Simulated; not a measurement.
Structures of TiPd: which is lowest?

Plane-wave DFT with scalar-relativistic PAW potentials, cutoff 420 eV, Γ-centred meshes chosen by cell and gap, Gaussian smearing with energies taken to zero width. Every cell was relaxed (cell and atoms) in a run of its own, within the symmetry of its start. Functional: PBEsol.

Relaxed structures (starts from databases or built by putting these elements on another compound's sites):
A. Pm-3m, 2 atoms in the computed cell, a = 3.132 Å; sites (symmetry × multiplicity) Ti m-3m × 1, Pd m-3m × 1; start: database
B. Pmma, 4 atoms in the computed cell, a = 4.534 Å, b = 2.751 Å, c = 4.839 Å; sites (symmetry × multiplicity) Ti mm2 × 2, Pd mm2 × 2; start: database
C. P4/mmm, 2 atoms in the computed cell, a = 2.792 Å, c = 3.834 Å; sites (symmetry × multiplicity) Ti 4/mmm × 1, Pd 4/mmm × 1; start: database

Task: Rank them by energy. Could pressure change the order?

Result:
```csv
structure,group,E − E(lowest) (meV/atom),V (Å³/atom),gap on mesh (eV)
B,Pmma,0.0,15.09,0.00
C,P4/mmm,8.0,14.95,0.00
A,Pm-3m,94,15.36,0.00
```

B is lowest, 8 meV/atom under C. The two lowest differ in volume by under 3 %, too little for a first-order estimate of what pressure does to that pair (other pairs aren't weighed here); with rigid cells even 3 % in favour of the higher one would need about 3 GPa. Other structures may lie lower than all of these, and vibrations aren't counted.

Run times: 3 timed runs behind this (PBEsol cell relaxation; inputs of 2 to 4 atoms) took 19 s to 2.7 min of wall time each, on one thread of Intel Xeon 6975P-C (Granite Rapids), where recorded. Some hosts were shared, so the times are rough. The program was a development build.
